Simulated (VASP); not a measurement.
# VASP 6.6.1 run: AgI

INCAR

```
LWAVE = .FALSE.
EDIFF = 1E-7
LREAL = .FALSE.
IBRION = -1
PREC = Accurate
NELM = 120
LASPH = .TRUE.
ENCUT = 520
SIGMA = 0.02
NSW = 0
NBANDS = 16
ISIF = 2
LCHARG = .FALSE.
ISMEAR = -1
GGA = 91
```

KPOINTS

```
KPOINTS created by Atomic Simulation Environment
0
Gamma
5 5 5
0 0 0
```

POSCAR

```
Ag I
 1.0000000000000000
     0.0000000000000000    3.2303846720000000    3.0625565719000001
     3.0625565719000001    0.0000000000000000    3.0625565719000001
     3.0625565719000001    3.2303846720000000    0.0000000000000000
 Ag  I
   1   1
Cartesian
  0.0000000000000000  0.0000000000000000  0.0000000000000000
  3.0625565718999996  3.2303846719999991  3.0625565718999996
```

The recommended PBE PAW datasets give the neutral cell 18 valence electrons.

Command

```
mpirun -np 1 vasp_std
```

OSZICAR

```
N       E                     dE             d eps       ncg     rms          rms(c)
DAV:   1     0.909297655234E+02    0.90930E+02   -0.79872E+03   584   0.968E+02
DAV:   2    -0.158608935899E+01   -0.92516E+02   -0.85945E+02   696   0.194E+02
DAV:   3    -0.471382611579E+01   -0.31277E+01   -0.31169E+01   696   0.377E+01
DAV:   4    -0.474984480351E+01   -0.36019E-01   -0.36017E-01   848   0.405E+00
DAV:   5    -0.475019738235E+01   -0.35258E-03   -0.35258E-03   768   0.311E-01    0.429E+00
DAV:   6    -0.464688862833E+01    0.10331E+00   -0.24692E-01   712   0.699E+00    0.328E+00
DAV:   7    -0.464499622936E+01    0.18924E-02   -0.40196E-02   632   0.127E+00    0.146E+00
DAV:   8    -0.464473225751E+01    0.26397E-03   -0.32353E-03   736   0.515E-01    0.296E-01
DAV:   9    -0.464476787693E+01   -0.35619E-04   -0.38154E-04   728   0.240E-01    0.592E-02
DAV:  10    -0.464477193754E+01   -0.40606E-05   -0.32614E-05   760   0.651E-02    0.223E-02
DAV:  11    -0.464477994724E+01   -0.80097E-05   -0.16732E-05   696   0.312E-02    0.126E-02
DAV:  12    -0.464477939400E+01    0.55324E-06   -0.15772E-06   672   0.993E-03    0.753E-03
DAV:  13    -0.464477939444E+01   -0.44042E-09   -0.16748E-07   688   0.251E-03
   1 F= -.46447794E+01 E0= -.46447794E+01  d E =-.121505E-10
```

From OUTCAR

```
k-points           NKPTS =     18   k-points in BZ     NKDIM =     18   number of bands    NBANDS=     16

   NELECT =      18.0000    total number of electrons

   dimension x,y,z NGX =    36 NGY =   32 NGZ =   36
   dimension x,y,z NGXF=    72 NGYF=   64 NGZF=   72

  energy-cutoff  :      520.00
  volume of cell :       60.60
      direct lattice vectors                 reciprocal lattice vectors
     0.000000000  3.230384672  3.062556572    -0.163262290  0.154780328  0.163262290
     3.062556572  0.000000000  3.062556572     0.163262290 -0.154780328  0.163262290
     3.062556572  3.230384672  0.000000000     0.163262290  0.154780328 -0.163262290

 k-points in reciprocal lattice and weights: KPOINTS created by Atomic Simulation Env
   0.00000000  0.00000000  0.00000000       0.008
   0.20000000  0.00000000  0.00000000       0.064
   0.40000000  0.00000000  0.00000000       0.064
   0.20000000  0.20000000  0.00000000       0.032
   0.40000000  0.20000000  0.00000000       0.128
  -0.40000000  0.20000000 -0.00000000       0.128
  -0.20000000  0.20000000 -0.00000000       0.064
   0.40000000  0.40000000  0.00000000       0.032
   ...

 E-fermi :   4.6508

 k-point     1 :       0.0000    0.0000    0.0000
  band No.  band energies     occupation
      1      -8.4877      2.00000
      2       1.0419      2.00000
      3       1.0475      2.00000
      4       1.0875      2.00000
      5       1.1379      2.00000
      6       1.1379      2.00000
      7       2.8306      2.00000
      8       2.8306      2.00000
      9       3.0000      2.00000
     10       5.0552      0.00000
     11      12.1398      0.00000
     12      12.3470      0.00000
     13      12.3470      0.00000
     14      12.7446      0.00000
     15      13.5303      0.00000
     16      13.7584      0.00000

 k-point     2 :       0.2000    0.0000    0.0000
  band No.  band energies     occupation
      1      -8.3274      2.00000
      2       0.6680      2.00000
      3       0.6952      2.00000
      4       0.8142      2.00000
      5       1.1526      2.00000
      6       1.1863      2.00000
      7       1.8063      2.00000
      8       3.3399      2.00000
      9       3.3745      2.00000
     10       6.6398      0.00000
     11      10.3684      0.00000
     12      11.0648      0.00000
     13      11.4881      0.00000
     14      12.9732      0.00000
     15      13.2154      0.00000
     16      13.2997      0.00000

 k-point     3 :       0.4000    0.0000    0.0000
  band No.  band energies     occupation
      1      -8.0368      2.00000
      2      -0.3806      2.00000
      3       0.2576      2.00000
      4       0.4115      2.00000
      5       1.2686      2.00000
      6       1.2747      2.00000
      7       1.6143      2.00000
      8       3.8445      2.00000
      9       4.1112      2.00000
     10       7.5925      0.00000
     11       9.4658      0.00000
     12       9.8736      0.00000
     13       9.9645      0.00000
     14      13.8856      0.00000
     15      14.6635      0.00000
     16      14.9206      0.00000

 ...

  Total       -0.3138936     -0.5895207     -0.3138936      0.0000000      0.0000000      0.0000000
  in kB       -8.2992827    -15.5868073     -8.2992827      0.0000000      0.0000000      0.0000000
  external PRESSURE =     -10.7284576 kB  Pullay stress =       0.0000000 kB

 POSITION                                       TOTAL-FORCE (eV/Angst)
 -----------------------------------------------------------------------------------
      0.00000      0.00000      0.00000        -0.000000      0.000000      0.000000
      3.06256      3.23038      3.06256         0.000000      0.000000     -0.000000
 -----------------------------------------------------------------------------------
    total drift:                                0.000000      0.000000      0.000000

  FREE ENERGIE OF THE ION-ELECTRON SYSTEM (eV)
  ---------------------------------------------------
  free  energy   TOTEN  =        -4.6447793944 eV

  energy  without entropy=       -4.6447793944  energy(sigma->0) =       -4.64477939
```

It converged. Results: gap between bands v and c on the k mesh 0.89 eV; least direct gap on the k mesh 2.06 eV; pressure -1.1 GPa. Band v is the last that the valence electrons fill when counted band by band, and c is the next.

On sound settings PBE gives a gap of 0.63 eV on its mesh and a pressure of -1.0 GPa for the intended cell.

The run took about 19 s on one core of a shared host (Intel Xeon Platinum 8488C) and held 0.2 GiB at most.
